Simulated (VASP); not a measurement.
Set up this calculation in VASP 6.6.1, as the native input.

* Task: band structure
* Functional: RPBE
* Potentials or basis: VASP PAW PBE potentials, release 64 (Sr_sv, Fe, O)
* Cutoff: 520 eV
* k mesh: 5 × 5 × 5
* Occupations: fermi-dirac, width 0.05 eV
* Spin: collinear spin, ferromagnetic start
* Starting moments: [0.0, 3.0, 0.0, 0.0, 0.0] μB
* Further INCAR settings: ALGO = Fast; EDIFF = 1e-07

The structure of SrFeO3 lies in POSCAR:

```
SrFeO3
1.0
    3.8288137933      0.0000000000      0.0000000000
    0.0000000000      3.8288137933      0.0000000000
    0.0000000000      0.0000000000      3.8288137933
Sr Fe O
1 1 3
Direct
    0.0000000000      0.0000000000      0.0000000000
    0.5000000000      0.5000000000      0.5000000000
    0.5000000000      0.5000000000      0.0000000000
    0.5000000000      0.0000000000      0.5000000000
    0.0000000000      0.5000000000      0.5000000000
```

The cell is a database's computed one.

One way to write it, as run:

INCAR

```
SYSTEM = SrFeO3
  PREC = Accurate
  ENCUT = 520
  EDIFF = 1E-7
  ISMEAR = -1
  SIGMA = 0.05
  LREAL = .False.
  LASPH = .True.
  NELM = 120
  ALGO = Fast
  ISIF = 2
  LWAVE = .False.
  LCHARG = .False.
  ISPIN = 2
  MAGMOM = 0 3 0 0 0
  LORBIT = 11
  LMAXMIX = 4
  GGA = RP
```

KPOINTS

```
regular mesh
0
Gamma
  5 5 5
  0 0 0
```

KPOINTS_OPT

```
path GXMGRX,MR
15
line-mode
reciprocal
 0.0000000000  0.0000000000  0.0000000000  G
 0.0000000000  0.5000000000  0.0000000000  X

 0.0000000000  0.5000000000  0.0000000000  X
 0.5000000000  0.5000000000  0.0000000000  M

 0.5000000000  0.5000000000  0.0000000000  M
 0.0000000000  0.0000000000  0.0000000000  G

 0.0000000000  0.0000000000  0.0000000000  G
 0.5000000000  0.5000000000  0.5000000000  R

 0.5000000000  0.5000000000  0.5000000000  R
 0.0000000000  0.5000000000  0.0000000000  X

 0.5000000000  0.5000000000  0.0000000000  M
 0.5000000000  0.5000000000  0.5000000000  R
```

Potentials or basis: VASP PAW PBE potentials, release 64 (Sr_sv, Fe, O).

The run is started by

```console
$ cat potpaw_PBE.64/Sr_sv/POTCAR potpaw_PBE.64/Fe/POTCAR potpaw_PBE.64/O/POTCAR > POTCAR
$ mpirun -np 1 vasp_std > vasp.out
```

Results of the run:

```yaml
Pressure: 6.4 GPa
Band_gap_along_the_path: none (metal or under the smearing width)
Net_moment: 3.10 μB per cell
Site_moments: Sr +0.01; Fe +2.61; O +0.11 μB
Valence_electrons_inside_the_program's_atomic_spheres: Sr 8.05; Fe 7.16; O 5.01
```

Caveat: the PAW data sets were made with another functional, which shifts forces and pressure a little; a cell with one magnetic atom can't hold antiferromagnetic order, which such compounds often take; semilocal functionals often make such compounds metallic where correlation or magnetic order opens a gap, which also shifts bond lengths.

Wall time 2.8 min on 1 thread of Intel(R) Xeon(R) Platinum 8559C (Emerald Rapids), with other jobs on the host, peak memory 0.19 GiB.
